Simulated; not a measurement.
A crystal relaxed with r2SCAN+rVV10 has space group P4/nmm:1 (No. 129) and a = 4.395 Å, c = 6.431 Å.

| atom | site | x | y | z |
| --- | --- | --- | --- | --- |
| Ag | 2a | 0.0000 | 0.0000 | 0.0000 |
| Xx | 2c | 0.0000 | 0.5000 | 0.7086 |

The r2SCAN gap is direct at Γ: 1.79 eV. With HSE06 the gap is 2.38 eV and direct, at Γ. PBE gives a direct gap of 1.34 eV at Γ. Meshes: r2SCAN 6×6×4, HSE06 4×4×4, PBE 6×6×4. r2SCAN's ε∞ is 5.2 along x and y, 5.0 along z.

Problem. Which element is Xx?
A. Br
B. Cl
C. F
D. I

Solution. D. Xx is I: AgI (P4/nmm) from a database structure. Ag is surrounded by 4 I at 2.89 Å; I is surrounded by 4 Ag at 2.89 Å.

No spin polarisation and no zero-point or thermal motion.

Spin-orbit coupling is left out, which matters wherever the heavy atoms make up the band edges.

The meshes of the hybrids are coarse, so their gaps aren't converged to the digits shown.

Timing: 8 timed runs behind this (inputs of 4 atoms) took 6.4 s to 5 min of wall time each (median 66 s), on 2 threads of AMD EPYC 7R43 (Zen 3) or Arm Neoverse V1. The hosts were shared with other jobs. The program was a development build.
